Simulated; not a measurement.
LiMnAs: band structure with revPBE

The system is LiMnAs.

```xyz
6
Lattice="4.2630 0.0000 0.0000 0.0000 4.2630 0.0000 0.0000 0.0000 6.1790" Properties=species:S:1:pos:R:3 pbc="T T T"
As    2.1315    0.0000    1.4953
As    0.0000    2.1315    4.6837
Mn    2.1315    2.1315    0.0000
Mn    0.0000    0.0000    0.0000
Li    2.1315    2.1315    3.0895
Li    0.0000    0.0000    3.0895
```

```
Program                             : unnamed code
Task                                : band structure
Functional                          : revPBE
Potentials or basis                 : built-in PAW
Cutoff                              : 420 eV (not typed: the program's choice for these potentials)
k mesh                              : 6 × 6 × 5
Occupations                         : fermi-dirac, width 0.05 eV
Spin                                : collinear spin, ferromagnetic start
Starting moments                    : [0.0, 0.0, 4.0, 4.0, 0.0, 0.0] μB
Path                                : [["G", "X", "M", "G", "Z", "R", "A", "Z"], ["X", "R"], ["M", "A"]]
Points for each segment of the path : 14
```

| Item | Value |
| --- | --- |
| Pressure | -0.3 GPa |
| Largest force | 0.376 eV/Å |
| Band gap on the k mesh | none (metal or under the smearing width) |
| Net moment | 8.43 μB per cell |
| Absolute moment | 8.66 μB per cell |
| Site moments | As -0.03; Mn +3.82; Li +0.03 μB |

Forces on the atoms (eV/Å):
```
As   0.000  0.000 -0.376
As   0.000  0.000  0.376
Mn   0.000  0.000  0.000
Mn   0.000  0.000  0.000
Li   0.000  0.000  0.000
Li   0.000  0.000  0.000
```

Stress tensor (GPa, compression positive):
```
-0.18  0.00  0.00
 0.00 -0.18  0.00
 0.00  0.00 -0.42
```

Levels at the corners of the path, in eV from the Fermi level:
Spin up:
| point | band 35 | band 36 | band 37 | band 38 | band 39 | band 40 |
| --- | --- | --- | --- | --- | --- | --- |
| Γ | -1.34 | 0.37 | 1.07 | 1.07 | 1.34 | 2.22 |
| X | -1.04 | -1.04 | 0.07 | 0.07 | 3.24 | 3.24 |
| M | -1.82 | -1.82 | -1.17 | -1.17 | 1.85 | 1.85 |
| Γ | -1.34 | 0.37 | 1.07 | 1.07 | 1.34 | 2.22 |
| Z | -1.24 | -0.47 | 0.04 | 0.04 | 2.79 | 2.83 |
| R | 0.02 | 0.02 | 0.21 | 0.21 | 2.47 | 2.47 |
| A | -2.06 | -2.06 | -1.06 | -1.06 | 4.10 | 4.10 |
| Z | -1.24 | -0.47 | 0.04 | 0.04 | 2.79 | 2.83 |
| X | -1.04 | -1.04 | 0.07 | 0.07 | 3.24 | 3.24 |
| R | 0.02 | 0.02 | 0.21 | 0.21 | 2.47 | 2.47 |
| M | -1.82 | -1.82 | -1.17 | -1.17 | 1.85 | 1.85 |
| A | -2.06 | -2.06 | -1.06 | -1.06 | 4.10 | 4.10 |
Spin down:
| point | band 25 | band 26 | band 27 | band 28 | band 29 | band 30 | band 31 | band 32 | band 33 | band 34 |
| --- | --- | --- | --- | --- | --- | --- | --- | --- | --- | --- |
| Γ | -2.44 | -2.34 | -2.12 | -2.12 | -0.38 | 0.88 | 1.06 | 1.07 | 1.56 | 1.56 |
| X | -2.94 | -2.94 | -2.13 | -2.13 | 0.58 | 0.58 | 0.74 | 0.74 | 1.07 | 1.07 |
| M | -2.54 | -2.54 | -2.46 | -2.46 | -0.37 | -0.37 | 0.03 | 0.03 | 1.41 | 1.41 |
| Γ | -2.44 | -2.34 | -2.12 | -2.12 | -0.38 | 0.88 | 1.06 | 1.07 | 1.56 | 1.56 |
| Z | -2.55 | -2.55 | -1.96 | -1.96 | -0.38 | 0.67 | 0.80 | 1.46 | 1.72 | 1.72 |
| R | -2.13 | -2.13 | -2.13 | -2.13 | 0.53 | 0.53 | 0.76 | 0.76 | 0.97 | 0.97 |
| A | -2.94 | -2.94 | -2.78 | -2.78 | 0.05 | 0.05 | 0.16 | 0.16 | 1.30 | 1.30 |
| Z | -2.55 | -2.55 | -1.96 | -1.96 | -0.38 | 0.67 | 0.80 | 1.46 | 1.72 | 1.72 |
| X | -2.94 | -2.94 | -2.13 | -2.13 | 0.58 | 0.58 | 0.74 | 0.74 | 1.07 | 1.07 |
| R | -2.13 | -2.13 | -2.13 | -2.13 | 0.53 | 0.53 | 0.76 | 0.76 | 0.97 | 0.97 |
| M | -2.54 | -2.54 | -2.46 | -2.46 | -0.37 | -0.37 | 0.03 | 0.03 | 1.41 | 1.41 |
| A | -2.94 | -2.94 | -2.78 | -2.78 | 0.05 | 0.05 | 0.16 | 0.16 | 1.30 | 1.30 |

Run time: 26 s on 2 threads of Intel(R) Xeon(R) Platinum 8488C (Sapphire Rapids), with other jobs on the host, peak memory 0.87 GiB.

Caveat: the magnetic or orbital state may not be the lowest; only a ferromagnetic start was run, and an antiferromagnetic order may lie lower in energy; the PAW data sets come from PBE, with cores solved anew for the run's functional, which leaves a small shift of forces and pressure.
